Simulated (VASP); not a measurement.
# Settings for Tl: spin susceptibility from a Zeeman field

Tl, P6_3/mmc (no. 194), 2 atoms in the cell. LDA, Zeeman field on the spins; PAW potentials Tl_d (LDA set). VASP 6.6.1.

Wanted: spin response within 6 %; stoner enhancement within 4 %.

POSCAR:
```
Tl
1.0
    3.4560000000      0.0000000000      0.0000000000
   -1.7280000000      2.9929837955      0.0000000000
    0.0000000000      0.0000000000      5.5250000000
Tl
2
Direct
    0.6666666667      0.3333333333      0.7500000000
    0.3333333333      0.6666666667      0.2500000000
```

The series start from Electronic algorithm: Normal; Cutoff (eV): 430; Field BEXT (eV): 0.01; SCF threshold (eV): 1e-7; Smearing: MP 0.1; k-point spacing (1/Å): 0.13. Each series keeps the choices made before it, and each single choice may use up half of a tolerance. Times cover all steps of a run.

## Electronic algorithm

| Electronic algorithm | Spin response (muB per atom per eV) | Stoner enhancement | Time (s) |
|---|---|---|---|
| Normal | 0.5505 | 1.207 | 270 |
| Fast | 0.5505 | 1.207 | 289 |

Chosen: Normal; no other choice that stays within half of the tolerance saves 30 % of the time.

## Cutoff (eV)

| Cutoff (eV) | Spin response (muB per atom per eV) | Stoner enhancement | Time (s) |
|---|---|---|---|
| 300 | 0.549 | 1.207 | 206 |
| 360 | 0.5505 | 1.209 | 221 |
| 430 | 0.5505 | 1.207 | 270 |
| 520 | 0.5505 | 1.208 | 423 |
| 600 (reference) | 0.5505 | 1.209 | 352 |

Chosen: 300, the loosest value from which every tighter one stays within half of the tolerance.

## Field BEXT (eV)

| Field BEXT (eV) | Spin response (muB per atom per eV) | Stoner enhancement | Time (s) |
|---|---|---|---|
| 0.05 | 0.587 | 1.24 | 130 |
| 0.02 | 0.5542 | 1.212 | 127 |
| 0.01 | 0.549 | 1.207 | 206 |
| 0.005 (reference) | 0.547 | 1.205 | 146 |

Chosen: 0.02.

## SCF threshold (eV)

| SCF threshold (eV) | Spin response (muB per atom per eV) | Stoner enhancement | Time (s) |
|---|---|---|---|
| 1e-5 | 0.5425 | 1.186 | 122 |
| 1e-6 | 0.5542 | 1.212 | 151 |
| 1e-7 | 0.5542 | 1.212 | 127 |
| 1e-8 (reference) | 0.5542 | 1.212 | 195 |

Chosen: 1e-6.

## Smearing

| Smearing | Spin response (muB per atom per eV) | Stoner enhancement | Time (s) |
|---|---|---|---|
| MP 0.2 | 0.6147 | 1.23 | 137 |
| MP 0.1 | 0.5542 | 1.212 | 151 |
| Fermi-Dirac 0.026 | 0.4925 | 1.192 | 124 |
| tetrahedron (reference) | 0.454 | 1.166 | 128 |

Chosen: tetrahedron; the one before it in the list is off by more than half of the tolerance.

These runs use the 17 × 17 × 9 mesh, and narrower widths need denser meshes.

## k-point spacing (1/Å)

| k-point spacing (1/Å) | Spin response (muB per atom per eV) | Stoner enhancement | Time (s) |
|---|---|---|---|
| 0.25 | 0.4725 | 1.176 | 34 |
| 0.18 | 0.4445 | 1.164 | 63 |
| 0.13 | 0.454 | 1.166 | 128 |
| 0.1 | 0.4482 | 1.15 | 249 |
| 0.08 (reference) | 0.4555 | 1.167 | 500 |

Chosen: 0.18.

Also changed on the way: BEXT (eV): from 0.01 to 0.02.

## All choices together

| Input | Spin response (muB per atom per eV) | Stoner enhancement | Time (s) |
|---|---|---|---|
| mesh and threshold of an ordinary ground state (naive) | 1.23 | 1.287 | 19 |
| chosen settings | 0.4445 | 1.164 | 63 |
| reference settings throughout | 0.456 | 1.169 | 1390 |

The tolerance is met.

The naive input against the chosen one: 7 × 7 × 4 k points instead of 12 × 12 × 7; PREC left to the program instead of Accurate; ENCUT left to the program instead of 300; EDIFF 0.0001 instead of 1e-6; ISMEAR 1 instead of -5; SIGMA 0.2 instead of 0.1; BEXT 0.01 instead of 0.02.

## The input

INCAR.step1:
```
PREC     = Accurate       # precision mode
ENCUT    = 300            # plane-wave cutoff, eV
EDIFF    = 1E-6           # SCF threshold, eV
NELM     = 200            # most SCF steps
ALGO     = Normal         # electronic algorithm
ISMEAR   = -5             # smearing method
SIGMA    = 0.1            # smearing width, eV
LREAL    = False          # projectors in reciprocal space
LASPH    = True           # aspherical terms in the spheres
LMAXMIX  = 4              # l up to which the mixer works
LORBIT   = 11             # projections on sites
LWAVE    = False          # write WAVECAR
LCHARG   = True           # write CHGCAR
GGA      = CA             # functional
VOSKOWN  = 1            
ISPIN    = 2              # spin polarisation
MAGMOM   = 2*0            # initial moments
NBANDS   = 21             # bands
```

INCAR.step2, as INCAR.step1 but for:
```
- LCHARG = True
+ LCHARG = False
+ BEXT = -0.02
+ ICHARG = 11
```

INCAR.step3, as INCAR.step2 but for:
```
- BEXT = -0.02
+ BEXT = 0.02
```

INCAR.step4, as INCAR.step3 but for:
```
- BEXT = 0.02
- ICHARG = 11
+ BEXT = -0.02
+ ICHARG = 1
```

INCAR.step5, as INCAR.step4 but for:
```
- BEXT = -0.02
+ BEXT = 0.02
```

KPOINTS:
```
Automatic mesh
0
Gamma
  12 12 7
  0 0 0
```

Commands (each step's output is kept before the next begins):
```
cat potpaw_LDA.64/Tl_d/POTCAR > POTCAR
cp INCAR.step1 INCAR
mpirun -np 4 vasp_std > vasp.out
cp INCAR.step2 INCAR
mpirun -np 4 vasp_std > vasp.out
cp INCAR.step3 INCAR
mpirun -np 4 vasp_std > vasp.out
cp INCAR.step4 INCAR
mpirun -np 4 vasp_std > vasp.out
cp INCAR.step5 INCAR
mpirun -np 4 vasp_std > vasp.out
```

Limits: Smearing was compared on the starting mesh, so part of its differences there is mesh error; spin-orbit coupling isn't included.

The chosen input took VASP 6.6.1 63 s on 4 cores (Intel Xeon Platinum 8488C (Sapphire Rapids)), a shared host.
